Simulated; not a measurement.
# Pressure against volume: LiHg

```cif
data_structure
_symmetry_space_group_name_H-M 'P 1'
_symmetry_Int_Tables_number 1
_cell_length_a 3.2870
_cell_length_b 3.2870
_cell_length_c 3.2870
_cell_angle_alpha 90.000
_cell_angle_beta 90.000
_cell_angle_gamma 90.000
_cell_volume 35.51
loop_
_atom_site_label
_atom_site_type_symbol
_atom_site_fract_x
_atom_site_fract_y
_atom_site_fract_z
_atom_site_occupancy
Li1 Li 0.00000 0.00000 0.00000 1
Hg1 Hg 0.50000 0.50000 0.50000 1
```

The runs use the primitive cell with vectors (3.287, 0.000, 0.000), (0.000, 3.287, 0.000), (0.000, 0.000, 3.287) Å, to which the k mesh refers.

The cell is COD entry 9008816, as deposited and not checked against the literature; nothing was relaxed.

No spin–orbit coupling, which matters for the heavy atoms here.

All numbers are computed: DFT, PBEsol, all-electron LAPW, scalar-relativistic; DFT, PBEsol, PAW with the program's default frozen-core files, scalar-relativistic.

For LAPW: a Γ-centred 12×12×12 k mesh, Fermi–Dirac smearing of 0.05 eV, basis error target 0.25 meV/atom, no spin polarisation. PAW takes a cutoff of 420 eV at this cell (files made with PBE, cores remade for this functional). The runs share mesh, smearing and spin set-up. Plane-wave (PAW) pressures include the program's estimate of the Pulay term.

The cell above is scaled evenly, with fractional coordinates and shape held.

```tsv
V/V(cell)	V (Å³/atom)	P, LAPW (GPa)	P, PAW (GPa)	free energy over the lowest listed, PAW (meV/atom)
0.9400	16.692	1.52	1.54	2.7
0.9600	17.047	0.57	0.58	0.3
0.9800	17.402	-0.28	-0.26	0.0
0.9900	17.579	?	?	?
1.0000	17.757	-1.02	-1.01	1.4
1.0100	17.935	-1.36	-1.35	2.7
1.0200	18.112	-1.68	-1.66	4.4
1.0400	18.467	-2.25	-2.23	8.7
1.0600	18.822	-2.73	-2.72	14.2
```

(1) Fill in the row V/V(cell) = 0.9900.

(2) What do Birch–Murnaghan fits to the pressures give?

Results:

(1) P, LAPW (GPa) = -0.66, P, PAW (GPa) = -0.65, free energy over the lowest listed, PAW (meV/atom) = 0.5.

(2) LAPW: V0 = 17.28 Å³/atom, B0 = 40 GPa, B0′ = 5.4; PAW: V0 = 17.28 Å³/atom, B0 = 40 GPa, B0′ = 5.4.

Time and hardware: 18 timed runs behind this (inputs of 2 atoms) took 2.1 to 11 s of wall time each (median 8.8 s), on one thread of Intel Xeon 6975P-C (Granite Rapids). Launch command: `dft run input.yaml --threads 1 --pin off --max-ram 3072MiB --backend cpu --events-out ev --progress --plain --runs-dir out`. The hosts were shared, and the program was a development build.
